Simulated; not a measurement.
**Band structure of CrSe**

```
Cr Se
1.0
     3.68400    0.00000    0.00000
    -1.84200    3.19044    0.00000
     0.00000    0.00000    6.01900
Cr Se
2 2
Direct
  0.00000 0.00000 0.00000
  0.00000 0.00000 0.50000
  0.33333 0.66667 0.25000
  0.66667 0.33333 0.75000
```

Atom numbers follow the list: Cr1, Cr2, Se3, Se4.

The cell is COD entry 9008890, as deposited and not checked against the literature; nothing was relaxed.

Runs of this kind can end on a higher state of the open shell or of the magnetic order, so this needn't be the ground state of the method.

Level of theory: DFT, PBE, all-electron LAPW, scalar-relativistic.

The runs use a Γ-centred 11×11×6 k mesh, Fermi–Dirac smearing of 0.05 eV, basis error target 1 meV/atom, spin-polarised from start moments Cr1 3, Cr2 3 μB, ending with a cell moment of 7.10 μB.

Points in fractions of the reciprocal vectors of this cell: Γ (0, 0, 0), M (0.5, 0, 0), K (0.333, 0.333, 0), A (0, 0, 0.5), L (0.5, 0, 0.5), H (0.333, 0.333, 0.5). The path joins them by straight lines in the order Γ–M–K–Γ–A–L–H–A–L; legs that retrace an earlier one aren't tabulated. Energies are in eV from the Fermi level.

(1) Is there a gap?

(2) List the levels between -14 and 6 eV at the symmetry points.

Results:

(1) none: bands cross the Fermi level, a metal.

(2) 
Γ spin-up: -7.53, -4.58 (×2), -3.05, -2.26 (×2), -2.07 (×2), -1.72 (×2), -1.67, -1.09 (×2), -0.11, 1.94 (×2), 2.30, 2.72
Γ spin-down: -6.98, -3.74 (×2), -1.71 (×2), -1.67, -0.60, 0.50 (×2), 0.57 (×2), 1.99 (×2), 3.09, 3.13, 3.20, 3.92 (×2)
M spin-up: -13.94, -7.30, -5.62, -5.10, -4.90, -4.63, -3.63, -3.14, -1.71, -1.46, -1.31, -1.30, -1.17, -0.85, -0.24, 1.04, 1.98, 3.28, 4.48, 4.70, 5.46
M spin-down: -13.93, -6.80, -5.43, -4.65, -4.34, -3.80, -3.48, -0.90, 1.02, 1.33, 1.74, 1.84, 2.26, 2.33, 2.37, 3.60, 3.83, 3.84, 5.88
K spin-up: -13.86 (×2), -6.81, -5.89 (×2), -4.85 (×2), -4.51, -1.98, -1.54 (×2), -1.44 (×2), -1.01, -0.18 (×2), 0.22 (×2), 2.48
K spin-down: -13.87 (×2), -6.27, -5.43 (×2), -4.35 (×2), -4.29, 0.76, 1.32 (×2), 1.46 (×2), 1.79, 2.52 (×2), 2.68 (×2), 4.34
A spin-up: -5.37 (×2), -3.84 (×4), -1.87 (×4), -1.49 (×2), 0.81 (×4), 4.12 (×2)
A spin-down: -4.86 (×2), -3.02 (×4), 0.85 (×2), 1.08 (×4), 2.58 (×4), 5.06 (×2)
L spin-up: -13.97 (×2), -7.00 (×2), -4.41 (×2), -4.22 (×2), -2.27 (×2), -1.35 (×2), -1.15 (×2), 0.09 (×2), 0.73 (×2), 2.59 (×2), 5.89 (×2)
L spin-down: -13.98 (×2), -6.60 (×2), -3.82 (×2), -3.64 (×2), 0.17 (×2), 1.87 (×2), 2.02 (×2), 2.33 (×2), 2.89 (×2), 3.53 (×2)
H spin-up: -13.85 (×2), -6.23 (×2), -5.86 (×2), -4.42 (×2), -1.90 (×2), -1.50 (×2), -0.95 (×2), -0.83 (×2), 1.69 (×2), 4.13 (×2), 5.26 (×2)
H spin-down: -13.87 (×2), -5.87 (×2), -5.43 (×2), -3.71 (×2), 0.92 (×2), 1.40 (×2), 1.88 (×2), 2.16 (×2), 3.69 (×2), 5.25 (×2)

Run time: the run behind this (4 atoms in its input) took 2.4 min of wall time on one thread (processor not recorded). The program was a development build.
